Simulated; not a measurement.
# Ta2O5: equal strain of all cell vectors, part 2 of 2

A series on Ta2O5: equal strain of all cell vectors, -3 to +3 %; the shape is held and the atoms relax. Wanted: energy, stress and any gap along the series.

DFT r2SCAN, scalar-relativistic, plane waves, PAW. The steps go on from the part before.

## 6. At -3.0 %

The input, input.yaml:

```yaml
crystal:
  lattice:
    - [3.7227512716, 0.0, 0.0]
    - [0.0, 3.7421728141, 0.0]
    - [-1.8627493929, 0.0, 6.3216621275]
  atoms:
    - { symbol: Ta, position: [0.645887846, 0.0, 0.7918622322] }
    - { symbol: Ta, position: [0.354112154, 0.0, 0.2081377678] }
    - { symbol: O, position: [0.6514285832, 0.5, 0.8032701108] }
    - { symbol: O, position: [0.3485714168, 0.5, 0.1967298892] }
    - { symbol: O, position: [0.184517427, 0.0, 0.8691438521] }
    - { symbol: O, position: [0.815482573, 0.0, 0.1308561479] }
    - { symbol: O, position: [0.5, 0.0, 0.5] }
basis:
  ecutwfc: 500
kpoints:
  mp_grid: { grid: [6, 6, 4] }
hamiltonian:
  xc: r2scan
scf:
  occupations: { method: gaussian, width: 0.02 }
output:
  forces: true
  stress: true
  eigenvalues: true
relax:
  adjacent_minimum: "off"
  f_tol: 0.008
  max_steps: 40
```

Started as:

```console
$ dft run input.yaml --threads 2 --pin off --max-ram 5120MiB --backend cpu --events-out ev --progress --plain --runs-dir out
```

Log, cut to the lines that bear on the results:

```text
Warning: output.stress: scf.convergence.dr2_threshold = 6.4e-8 eV (the default of a walk held to its f_tol) is looser than the 7e-10 eV advised for a printed stress (1e-10 eV for each atom of the cell: 7). What an SCF threshold leaves in a stress goes as its square root, and in the free [...]
Warning: RAYON_NUM_THREADS=2 ignored (pool sized by the plan → 2); use --threads N
[...]
Pseudopotentials: kind: paw
Pseudopotential: Ta, paw, valence charge 13, recommended cutoff 500 eV (meta_gga), Ta.paw
Pseudopotential: O, paw, valence charge 6, recommended cutoff 500 eV (meta_gga), O.paw
Functional definition: r2SCAN
[...]
Crystal: 7 atoms, lattice volume = 88.068 Å³
Basis set: ecut = 500 eV, 2245 PW (Γ), exchange–correlation on 120×120×200 points (64 copies of the dense FFT grid, shifted against one another)
Bands: 35, of which v1, the nominal top of the filled ones, is band 28 counted from 1 (27 counted from 0)
Symmetry: 4 space group operations
Space group: P2/m (ITA 10), of the structure as read, at distance tolerance 4.4e-5 Å
[...]
  atom   5  O     -0.00136532     0.00000000    -0.00037038
  atom   6  O      0.00136532     0.00000000     0.00037038
  atom   7  O      0.00000000     0.00000000    -0.00000000
[...]
--- Stress (GPa, compression-positive) ---
       24.896492       0.000000       0.000565
        0.000000      28.233002      -0.000000
        0.000564      -0.000000      24.095034
  P = ⅓ Tr σ = 25.7415 GPa (257.415 kbar)
--- Band table (eV; the first three rows and the last of 56) ---
[...]
--- Relaxed structure (6 steps of the walk, 6 accepted, 0 SCFs on fresh bases) ---
  F+E_penalty+E_count = -22739.45121977 eV   max|allowed force component| = 1.435e-3 eV/Å
  atoms:
    - { symbol: Ta, position: [0.6461021844855975, -7.028729274915918e-20, 0.7922369973040072] }
    - { symbol: Ta, position: [0.35389781551440247, 7.028729274915918e-20, 0.20776300269599268] }
    - { symbol: O, position: [0.655951826970733, 0.4999999999999999, 0.8123838125323479] }
    - { symbol: O, position: [0.344048173029267, 0.4999999999999999, 0.187616187467652] }
    - { symbol: O, position: [0.18353428424117557, 3.738428041065028e-19, 0.8671505581220492] }
    - { symbol: O, position: [0.8164657157588245, -3.738428041065027e-19, 0.13284944187795095] }
    - { symbol: O, position: [0.5, 2.940888760257284e-35, 0.5] }
```

Run time: 57 s. Hardware: 2 threads of Oxide Virtual Turin-like (Zen 5), shared host; peak memory 0.7 GiB.

Relaxation path:

| step | energy from step 1 (eV/cell) | largest force component (eV/Å) |
| --- | --- | --- |
| 1 | 0.0000 | 0.1036 |
| 2 | -0.0025 | 0.0893 |
| 3 | -0.0067 | 0.1041 |
| 4 | -0.0072 | 0.0488 |
| 5 | -0.0072 | 0.0015 |
| 6 | -0.0072 | 0.0014 |

Step 1 is the start.

## 7. Seeking the band edges at -3.0 %

The input, input.yaml:

```yaml
crystal:
  lattice:
    - [3.7227512716, 0.0, 0.0]
    - [0.0, 3.7421728141, 0.0]
    - [-1.8627493929, 0.0, 6.3216621275]
  atoms:
    - { symbol: Ta, position: [0.6461021845, 0.0, 0.7922369973] }
    - { symbol: Ta, position: [0.3538978155, 0.0, 0.2077630027] }
    - { symbol: O, position: [0.655951827, 0.5, 0.8123838125] }
    - { symbol: O, position: [0.344048173, 0.5, 0.1876161875] }
    - { symbol: O, position: [0.1835342842, 0.0, 0.8671505581] }
    - { symbol: O, position: [0.8164657158, 0.0, 0.1328494419] }
    - { symbol: O, position: [0.5, 0.0, 0.5] }
basis:
  ecutwfc: 500
kpoints:
  mp_grid: { grid: [6, 6, 4] }
  band_path: { path: [VBM, CBM], npoints: 2 }
hamiltonian:
  xc: r2scan
scf:
  occupations: { method: gaussian, width: 0.02 }
output:
  forces: true
  stress: true
  eigenvalues: true
checkpoint:
  read: start.run
  write: ck
  compress: false
  write_wavefunctions: false
  write_every: 100000
```

Started as:

```console
$ dft run input.yaml --threads 2 --pin off --max-ram 5120MiB --backend cpu --events-out ev --progress --plain --runs-dir out
```

Log, cut to the lines that bear on the results:

```text
[...]
SCF converged after 2 iterations
Free energy (F): -22739.451220 eV
[...]
E sigma→0 (E₀):  -22739.451220 eV
Fermi energy:    9.467475 eV
[...]
--- Forces (eV/Å), atoms counted from 1 ---
  atom   1  Ta     0.00007570    -0.00000000     0.00142623
  atom   2  Ta    -0.00007570     0.00000000    -0.00142623
  atom   3  O     -0.00034905     0.00000000    -0.00025231
  atom   4  O      0.00034905    -0.00000000     0.00025231
  atom   5  O     -0.00135746     0.00000000    -0.00036859
  atom   6  O      0.00135746     0.00000000     0.00036859
  atom   7  O      0.00000000     0.00000000     0.00000000
[...]
--- Stress (GPa, compression-positive) ---
       24.896531       0.000000       0.000593
        0.000000      28.233052      -0.000000
        0.000593      -0.000000      24.095002
  P = ⅓ Tr σ = 25.7415 GPa (257.415 kbar)
--- Band table (eV; the first three rows and the last of 56) ---
[...]
```

It took 35 s on 2 threads of Oxide Virtual Turin-like (Zen 5), shared host; peak memory 0.66 GiB.

The edges found: valence top at (0.500, 0.500, 0.000), conduction bottom at (0.000, 0.000, 0.500), gap 2.861 eV.

## 8. The cell strained by +3.0 %

The input, input.yaml:

```yaml
crystal:
  lattice:
    - [3.9530245462, 0.0, 0.0]
    - [0.0, 3.9736474212, 0.0]
    - [-1.9779710048, 0.0, 6.7126927746]
  atoms:
    - { symbol: Ta, position: [0.6454407325, 0.0, 0.790901681] }
    - { symbol: Ta, position: [0.3545592675, 0.0, 0.209098319] }
    - { symbol: O, position: [0.6481719804, 0.5, 0.7965439326] }
    - { symbol: O, position: [0.3518280196, 0.5, 0.2034560674] }
    - { symbol: O, position: [0.1853868278, 0.0, 0.870828603] }
    - { symbol: O, position: [0.8146131722, 0.0, 0.129171397] }
    - { symbol: O, position: [0.5, 0.0, 0.5] }
basis:
  ecutwfc: 500
kpoints:
  mp_grid: { grid: [6, 6, 4] }
hamiltonian:
  xc: r2scan
scf:
  occupations: { method: gaussian, width: 0.02 }
output:
  forces: true
  stress: true
  eigenvalues: true
  write_density: true
  write_potential: true
  elf: true
  volumetric_format: npy
relax:
  adjacent_minimum: "off"
  f_tol: 0.008
  max_steps: 40
```

Started as:

```console
$ dft run input.yaml --threads 2 --pin off --max-ram 5120MiB --backend cpu --events-out ev --progress --plain --runs-dir out
```

Log, cut to the lines that bear on the results:

```text
Warning: output.stress: scf.convergence.dr2_threshold = 6.4e-8 eV (the default of a walk held to its f_tol) is looser than the 7e-10 eV advised for a printed stress (1e-10 eV for each atom of the cell: 7). What an SCF threshold leaves in a stress goes as its square root, and in the free [...]
Warning: RAYON_NUM_THREADS=2 ignored (pool sized by the plan → 2); use --threads N
[...]
Pseudopotentials: kind: paw
Pseudopotential: Ta, paw, valence charge 13, recommended cutoff 500 eV (meta_gga), Ta.paw
Pseudopotential: O, paw, valence charge 6, recommended cutoff 500 eV (meta_gga), O.paw
Functional definition: r2SCAN
[...]
Crystal: 7 atoms, lattice volume = 105.442 Å³
Basis set: ecut = 500 eV, 2681 PW (Γ), exchange–correlation on 120×120×216 points (64 copies of the dense FFT grid, shifted against one another)
Bands: 35, of which v1, the nominal top of the filled ones, is band 28 counted from 1 (27 counted from 0)
Symmetry: 4 space group operations
Space group: P2/m (ITA 10), of the structure as read, at distance tolerance 4.7e-5 Å
[...]
  atom   4  O     -0.00033317     0.00000000    -0.00301932
  atom   5  O     -0.00347880     0.00000000     0.00379460
  atom   6  O      0.00347880     0.00000000    -0.00379460
  atom   7  O      0.00000000     0.00000000     0.00000000
[...]
--- Stress (GPa, compression-positive) ---
      -15.910202       0.000000       0.013236
        0.000000     -20.556001       0.000000
        0.013236       0.000000     -16.122652
  P = ⅓ Tr σ = -17.5296 GPa (-175.296 kbar)
--- Band table (eV; the first three rows and the last of 56) ---
[...]
--- Relaxed structure (3 steps of the walk, 3 accepted, 0 SCFs on fresh bases) ---
  F+E_penalty+E_count = -22739.55561564 eV   max|allowed force component| = 3.793e-3 eV/Å
  atoms:
    - { symbol: Ta, position: [0.6452103143877084, 0.0, 0.7903466606264313] }
    - { symbol: Ta, position: [0.3547896856122916, 0.0, 0.2096533393735687] }
    - { symbol: O, position: [0.6473663205676216, 0.5, 0.7948293467318606] }
    - { symbol: O, position: [0.3526336794323784, 0.5, 0.2051706532681393] }
    - { symbol: O, position: [0.18563133238918716, 0.0, 0.8712389714854392] }
    - { symbol: O, position: [0.8143686676108126, 0.0, 0.12876102851456073] }
    - { symbol: O, position: [0.5, 0.0, 0.49999999999999994] }
```

Run time: 37 s. Hardware: 2 threads of Oxide Virtual Turin-like (Zen 5), shared host; peak memory 0.82 GiB.

The steps of the relaxation:

| step | E - E(step 1) (eV/cell) | largest force component (eV/Å) |
| --- | --- | --- |
| 1 | 0.0000 | 0.1078 |
| 2 | -0.0008 | 0.0103 |
| 3 | -0.0009 | 0.0038 |

Step 1 is the start.

The maps below are laid out on this run's own conventional cell (a, b, c = 3.953, 13.425, 3.974 Å).

Density in a lattice plane of the grid's cell (edges 3.95 and 13.43 Å, at 0.000 of the third edge), which holds Ta and O.

Ten even steps from ' ' (0.01 e/Å³) to '@' (7.57 e/Å³):
```
  ..::..  --%%--
  ++==++  ..==..
  ::==::        
  ..::..        
  ==@@==        
  ..::..        
  ::==::        
  ++==++  ..==..
  ..::..  --%%--
                
  --%%--  ..::..
  ..==..  ++==++
          ::==::
          ..::..
          ==@@==
          ..::..
          ::==::
  ..==..  ++==++
  --%%--  ..::..
                
```
Columns run along the first of these edges and rows up along the second, over one cell in 8 and 20 even steps from the bottom left corner. Atoms in the plane (fractional): Ta at (0.25, 0.60), Ta at (0.75, 0.10), Ta at (0.25, 0.90), Ta at (0.75, 0.40), O at (0.25, 0.06), O at (0.75, 0.56), O at (0.25, 0.44), O at (0.75, 0.94), O at (0.25, 0.75), O at (0.75, 0.25).

ELF in the same plane.

Values, 12 rows by 6 columns:
```
0.23 0.60 0.60 0.22 0.73 0.73
0.06 0.34 0.34 0.06 0.14 0.14
0.67 0.61 0.61 0.67 0.05 0.05
0.06 0.34 0.34 0.06 0.14 0.14
0.22 0.60 0.60 0.23 0.73 0.73
0.08 0.57 0.58 0.08 0.58 0.57
0.22 0.73 0.73 0.23 0.60 0.60
0.06 0.14 0.14 0.06 0.34 0.34
0.67 0.05 0.05 0.67 0.61 0.61
0.06 0.14 0.14 0.06 0.34 0.34
0.23 0.73 0.73 0.22 0.60 0.60
0.08 0.58 0.57 0.08 0.57 0.58
```
Columns run along the first of these edges and rows up along the second, over one cell in 6 and 12 even steps from the bottom left corner. Atoms in the plane (fractional): Ta at (0.25, 0.60), Ta at (0.75, 0.10), Ta at (0.25, 0.90), Ta at (0.75, 0.40), O at (0.25, 0.06), O at (0.75, 0.56), O at (0.25, 0.44), O at (0.75, 0.94), O at (0.25, 0.75), O at (0.75, 0.25).

Both are smooth fields of the valence electrons: close to the nuclei they are not physical.

Outside the cores ELF peaks at 0.84 in the shell around O, 0.6 Å from O.

## 9. Band edges over the zone at +3.0 %

The input, input.yaml:

```yaml
crystal:
  lattice:
    - [3.9530245462, 0.0, 0.0]
    - [0.0, 3.9736474212, 0.0]
    - [-1.9779710048, 0.0, 6.7126927746]
  atoms:
    - { symbol: Ta, position: [0.6452103144, 0.0, 0.7903466606] }
    - { symbol: Ta, position: [0.3547896856, 0.0, 0.2096533394] }
    - { symbol: O, position: [0.6473663206, 0.5, 0.7948293467] }
    - { symbol: O, position: [0.3526336794, 0.5, 0.2051706533] }
    - { symbol: O, position: [0.1856313324, 0.0, 0.8712389715] }
    - { symbol: O, position: [0.8143686676, 0.0, 0.1287610285] }
    - { symbol: O, position: [0.5, 0.0, 0.5] }
basis:
  ecutwfc: 500
kpoints:
  mp_grid: { grid: [6, 6, 4] }
  band_path: { path: [VBM, CBM], npoints: 2 }
hamiltonian:
  xc: r2scan
scf:
  occupations: { method: gaussian, width: 0.02 }
output:
  forces: true
  stress: true
  eigenvalues: true
checkpoint:
  read: start.run
  write: ck
  compress: false
  write_wavefunctions: false
  write_every: 100000
```

Started as:

```console
$ dft run input.yaml --threads 2 --pin off --max-ram 5120MiB --backend cpu --events-out ev --progress --plain --runs-dir out
```

Log:

```text
Warning: RAYON_NUM_THREADS=2 ignored (pool sized by the plan → 2); use --threads N
Engine: dft, x86_64-unknown-linux-gnu
Pseudopotentials: kind: paw
Pseudopotential: Ta, paw, valence charge 13, recommended cutoff 500 eV (meta_gga), Ta.paw
Pseudopotential: O, paw, valence charge 6, recommended cutoff 500 eV (meta_gga), O.paw
Functional definition: r2SCAN
  parameter k0 = 0.174
  parameter k1 = 0.065
  parameter a1 = 4.9479
  exchange = r2scan_x(k0 = k0, k1 = k1, a1 = a1)
  correlation = r2scan_c
Crystal: 7 atoms, lattice volume = 105.442 Å³
Basis set: ecut = 500 eV, 2681 PW (Γ), exchange–correlation on 120×120×216 points (64 copies of the dense FFT grid, shifted against one another)
Bands: 35, of which v1, the nominal top of the filled ones, is band 28 counted from 1 (27 counted from 0)
Symmetry: 4 space group operations
Space group: P2/m (ITA 10), of the structure as read, at distance tolerance 4.7e-5 Å
k-points: 56 of 144
Non-local potential: Ta, projectors of the file, l = 0: 3, l = 1: 2, l = 2: 2, l = 3: 1
Non-local potential: O, projectors of the file, l = 0: 2, l = 1: 2, l = 2: 1
PAW form: soft (Blöchl's): semilocal exchange-correlation on the pseudo side does not see the compensation charge
PAW frozen core: Ta, regenerated for the run's functional (the file was generated under x = pbe(κ = 0.804, μ = 0.2195149727645171), c = pbe(β = 0.06672455060314922))
PAW frozen core: O, regenerated for the run's functional (the file was generated under x = pbe(κ = 0.804, μ = 0.2195149727645171), c = pbe(β = 0.06672455060314922))
PAW one-centre angular grid: Ta, 590 points (default); XC on 160 Gauss nodes
PAW one-centre angular grid: O, 302 points (default); XC on 160 Gauss nodes
Initial density: read from a saved state, or passed on in memory by an earlier SCF of this step, an earlier step, the calling program or the single point that the run made first
Initial wavefunctions: pseudopotential atomic-orbital guess
Functional: x = r2scan, c = r2scan; τ floored in thin density (d = 2e-4 eV/Å³)
iter 1 solved again at ethr=4.80e-8 eV; its pass at ethr=3.10e-3 eV (dr2=2.69e-5 eV) is discarded
SCF iter   1: F=—  HF=-22739.555616 eV  |F-HF|=—  |Δ(HF+E_count)|=         —  Δρ=3.86e-6  dr2=1.37e-8  dr2_τ=8.25e-10  ethr=4.80e-8  ⟨swp⟩=3.5  Hψ=14024  notcnv=0
preconditioner: auto → Resta (q_TF=auto, 2.455 Å⁻¹)  ε∞=5.0  [insulator: Δε(μ)=2.446 eV  Ē_g=11.422 eV  σ=0.020 eV  W_gap=1.00  n_scr=30 (ndim 8)  ℏωp=22.9 eV  f_vac=0.173  D(μ)=0.00/eV (n_scr^D=0)  ε∞_Penn≈5.0]
SCF iter   2: F=-22739.555616 eV  HF=-22739.555616 eV  |F-HF|=4.17e-9  |Δ(HF+E_count)|=   2.86e-9  Δρ=2.40e-6  dr2=6.44e-9  dr2_τ=3.85e-10  ethr=2.44e-11  ⟨swp⟩=7.4  Hψ=7899  notcnv=0
SCF 1 converged in 2 iterations: F = -22739.555616 eV  dr2 = 6.44e-9
NSCF: frozen V_eff on 80 k-points
NSCF: frozen V_eff on 80 k-points
NSCF: frozen V_eff on 80 k-points
NSCF: frozen V_eff on 80 k-points
NSCF: frozen V_eff on 80 k-points
NSCF: frozen V_eff on 44 k-points
NSCF: frozen V_eff on 33 k-points
NSCF: frozen V_eff on 34 k-points
NSCF: frozen V_eff on 26 k-points
NSCF: frozen V_eff on 21 k-points
NSCF: frozen V_eff on 7 k-points
NSCF: frozen V_eff on 3 k-points
SCF converged after 2 iterations
Free energy (F): -22739.555616 eV
Harris-Foulkes:  -22739.555616 eV  (|F-HF|=4.17e-9)
Internal energy: -22739.555616 eV  (E = F + TS)
E sigma→0 (E₀):  -22739.555616 eV
Fermi energy:    6.861284 eV
--- Per-component energies (eV) ---
  E_band       = -659.657844
  E_kinetic    = 1591.103371
  E_local      = -4525.970323  (includes V_loc(G=0)·N_el)
  E_nonlocal   = 262.313870
  E_hartree    = 1670.937537
  E_xc         = -768.876848
  E_vxc        = -962.710992  (∫ρ·V_xc dr)
  E_paw        = -17643.361838  (= ΣΔE_a)
  E_vpaw       = -422.578533  (= ΣTr[D̂ρ^β])
  E_aug_tail   = 0.005179  (compensation charges beyond the density's cutoff)
  E_vtau       = 56.304564  (kinetic-family band-sum trace: ∫τ·v_τ [+ j·A + Jᵃ·Aᵃ] dr)
  E_ewald      = -3324.034298
  E_core_change = -1.672265  (= ΣΔE_core)
  E_smearing   = -0.000000  (= −TS)
  E_closure    = 0.000000  (closes the sum)
  Σ components = -22739.555616   (vs F -22739.555616, Δ=0.00e0)
--- Forces (eV/Å), atoms counted from 1 ---
  atom   1  Ta    -0.00040611     0.00000000    -0.00371436
  atom   2  Ta     0.00040611     0.00000000     0.00371436
  atom   3  O      0.00032915     0.00000000     0.00305644
  atom   4  O     -0.00032915     0.00000000    -0.00305644
  atom   5  O     -0.00347777     0.00000000     0.00379421
  atom   6  O      0.00347777     0.00000000    -0.00379421
  atom   7  O      0.00000000     0.00000000     0.00000000
  max |Σ_I F_I| component: 8.67e-19 eV/Å
--- Stress (GPa, compression-positive) ---
      -15.910218       0.000000       0.013245
        0.000000     -20.555944       0.000000
        0.013245       0.000000     -16.122668
  P = ⅓ Tr σ = -17.5296 GPa (-175.296 kbar)
--- Band table (eV; the first three rows and the last of 56) ---
  k-point 0: bands = ["-64.4432", "-64.4381", "-30.3622", "-30.2169", "-30.1887", "-30.1790", "-30.0249", "-30.0120", "-13.4487", "-12.7217", "-12.3105", "-12.0976", "-12.0674", "0.6095", "0.8599", "0.8992", "2.5871", "2.6512", "3.0851", "3.2622", "3.4891", "3.8402", "4.3348", "4.6408", "4.7221", "4.9067", "4.9285", "5.1011", "8.1165", "8.4344", "8.5572", "9.9735", "10.0155", "11.0905", "11.3314"]
  k-point 1: bands = ["-64.4430", "-64.4382", "-30.3394", "-30.2181", "-30.2123", "-30.1777", "-30.0239", "-30.0130", "-13.3804", "-12.7250", "-12.4126", "-12.1019", "-12.0300", "0.1208", "0.7857", "1.5738", "2.6801", "2.7759", "3.0557", "3.1015", "3.4067", "3.9064", "4.4327", "4.6413", "4.7763", "4.8017", "4.8368", "5.0513", "8.0997", "8.4533", "8.5664", "9.8853", "10.0749", "11.3284", "11.5339"]
  k-point 2: bands = ["-64.4429", "-64.4384", "-30.2996", "-30.2530", "-30.2193", "-30.1766", "-30.0226", "-30.0143", "-13.2984", "-12.7310", "-12.5147", "-12.1007", "-12.0093", "-0.0963", "0.7199", "2.0399", "2.7130", "2.8905", "3.0234", "3.0566", "3.2248", "3.9880", "4.5935", "4.6520", "4.6710", "4.6805", "4.8830", "4.9489", "8.0845", "8.4705", "8.5756", "9.7972", "10.1335", "11.2243", "11.3256"]
  k-point 55: bands = ["-64.4397", "-64.4394", "-30.3432", "-30.3161", "-30.2326", "-30.1987", "-30.1072", "-30.1047", "-12.6008", "-12.2670", "-12.0806", "-10.9262", "-10.9146", "0.0019", "0.1575", "0.1702", "0.2039", "0.6782", "1.1377", "1.2525", "2.0937", "2.1544", "2.4235", "3.4229", "3.6916", "5.0652", "5.5330", "5.6379", "8.8689", "10.4872", "11.0518", "11.5928", "11.8324", "12.0477", "12.2511"]
```

It took 39 s on 2 threads of Oxide Virtual Turin-like (Zen 5), shared host; peak memory 0.7 GiB.

bands.tsv puts the valence top at k = (0.500, 0.500, 0.000) and the conduction bottom at (0.000, 0.000, 0.500) (fractions of the reciprocal vectors), 2.446 eV apart.

## 10. Energy, stress and gap against strain

Lengths are those of the vectors of the cell that was run; stresses in GPa:

```csv
strain (%),ΔE (meV/atom),a (Å),b (Å),c (Å),σxx,σyy,σzz,gap (eV)
-3.0,90.5,3.723,3.742,6.590,24.90,28.23,24.10,2.86 i
-1.5,21.7,3.780,3.800,6.692,11.03,13.54,10.89,2.79 i
+0.0,0.0,3.838,3.858,6.794,0.01,0.00,0.00,2.69 i
+1.5,19.8,3.895,3.916,6.896,-8.84,-11.35,-8.90,2.57 i
+3.0,75.6,3.953,3.974,6.998,-15.91,-20.56,-16.12,2.45 i
```

ΔE is over the unstrained cell. Stress in GPa, positive in compression, on the Cartesian axes of the input. Gaps are Kohn-Sham gaps over the whole zone (d direct, i indirect).

## 11. What came out

This closing draws on all 2 parts.

| quantity | value |
| --- | --- |
| largest energy cost | 90.5 meV/atom at -3.0 % |
| (1/V) d²E/dε² at zero strain, cubic fit | 2144 GPa |
| gap shift, negative and positive side | -70, -78 meV per % |

In words: The curvature of the energy, 2144 GPa, is nine times the bulk modulus at fixed shape. Compression by 3 % costs 90.5 meV/atom and stretching 75.6. The gap runs from 2.86 eV at -3.0 % through 2.69 to 2.45 eV at +3.0 %. Spin-orbit coupling is left out, which matters for the bands of Ta.
